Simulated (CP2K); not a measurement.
The system is InAs.

```
In As
1.0
     4.31140    0.00000    0.00000
    -2.15570    3.73378    0.00000
     0.00000    0.00000    7.08879
In As
2 2
Direct
  0.33333 0.66667 0.00059
  0.66667 0.33333 0.50059
  0.33333 0.66667 0.37491
  0.66667 0.33333 0.87491
```

Measurements of this composition are mostly on another form, of space group No. 216.

Program: CP2K 2026.2. Alike in all runs: task band structure; no spin polarisation; cell as given; k mesh 7 × 7 × 4.

**Question.** Order these runs on this cell by their pressure, lowest first.
A. level LDA; potentials or basis GTH_POTENTIALS In GTH-PADE-q13, As GTH-PADE-q5; TZVP-MOLOPT-PBE-GTH basis; smearing fermi-dirac 0.05 eV; points a segment of the path (NPOINTS) 10
B. level PBEsol; potentials or basis POTENTIAL_UZH In GTH-PBE-q13, As GTH-PBE-q5; TZVP-MOLOPT-PBE-GTH basis; smearing fermi-dirac 0.05 eV; points a segment of the path (NPOINTS) 6
C. level PBE; potentials or basis POTENTIAL_UZH In GTH-PBE-q13, As GTH-PBE-q5; TZVP-MOLOPT-PBE-GTH basis; smearing fermi-dirac 0.01 eV; points a segment of the path (NPOINTS) 10

**Answer.** A (-2.1 GPa), B (0.5 GPa), C (2.4 GPa).

Caveats: the basis of atomic orbitals isn't converged, which shifts pressures, moduli and gaps; the potentials were made for another functional, which shifts forces and pressure (some runs).

Wall time of the runs with 4 atoms in the input: LDA band structure, 26 s; PBEsol band structure, 28 s; PBE band structure, 30 s. They ran on 2 threads of AMD EPYC 9R45 (Zen 5). Launch command: `OMP_NUM_THREADS=2 cp2k.psmp -i inas_bands.inp -o inas_bands.out`. This isn't a like-for-like benchmark. The hosts were shared, so the times are rough.
